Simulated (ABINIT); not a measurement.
Ir:

```
Ir
1.0
     0.00000    1.91560    1.91560
     1.91560    0.00000    1.91560
     1.91560    1.91560    0.00000
Ir
1
Direct
  0.00000 0.00000 0.00000
```

Base run:

| Quantity | Value |
| --- | --- |
| Program | ABINIT 10.8.3 (patched build) |
| Functional | BLYP |
| Potentials or basis | JTH PAW PBE v2.0 |
| Cutoff | 463 eV |
| k mesh | 12 × 12 × 12 |
| Occupations | fermi-dirac, width 0.05 eV |
| Spin | spin-orbit coupling, no magnetisation |

Its results: band gap on the k mesh none (metal or under the smearing width); pressure 31.3 GPa.

Question: The run is repeated on the same cell with these changes: functional from BLYP to AM05. What comes out?

Answer: Band gap on the k mesh none (metal or under the smearing width); pressure -1.2 GPa.

AM05 binds more tightly than BLYP, so the same cell stands under less pressure.

Caveats: the PAW data sets were made with another functional, which shifts forces and pressure a little; the pressure on the cell as given is tens of GPa (some runs).

Wall time of the runs: BLYP band structure with spin-orbit coupling, 95 s; AM05 band structure with spin-orbit coupling, 1.7 min. They ran on one thread of Arm Neoverse V1. The times give a sense of scale, and aren't a controlled comparison. The hosts were shared with other jobs, which can slow a run.
